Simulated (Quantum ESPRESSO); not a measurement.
The system is CrB2.

```xyz
3
Lattice="2.9700 0.0000 0.0000 -1.4850 2.5721 0.0000 0.0000 0.0000 3.0700" Properties=species:S:1:pos:R:3 pbc="T T T"
Cr    0.0000    0.0000    0.0000
B     1.4850    0.8574    1.5350
B     0.0000    1.7147    1.5350
```

Base run:

- Program: Quantum ESPRESSO 7.5
- Functional: PBEsol
- Potentials or basis: GBRV 1.5 PBEsol
- Cutoff: 612 eV
- Density cutoff: 4898 eV
- k mesh: 10 × 10 × 9
- Occupations: fermi-dirac, width 0.05 eV
- Spin: collinear spin, ferromagnetic start
- Starting moments: [3.0, 0.0, 0.0] μB
- Hubbard terms: Cr d U = 2 eV

Its results: band gap on the k mesh none (metal or under the smearing width); pressure 2.0 GPa; net moment 2.18 μB per cell; site moments Cr +2.16; B -0.06 μB.

**Question.** The run is repeated on the same cell with these changes: hubbard terms from Cr d U = 2 eV to Cr d U = 8 eV. What comes out?

**Answer.** Band gap on the k mesh none (metal or under the smearing width); pressure 34.6 GPa; net moment 3.19 μB per cell; site moments Cr +3.19; B -0.12 μB.

Caveats: a cell with one magnetic atom can't hold antiferromagnetic order, which such compounds often take; the U is typed as a test and isn't derived for this compound; the pressure on the cell as given is tens of GPa (some runs).

Of two timed runs behind this (PBEsol+U single point; inputs of 3 atoms), the shorter took 23 s of wall time and the longer 27 s, on 2 MPI ranks of Arm Neoverse V1. The hosts were shared, so the times are rough.
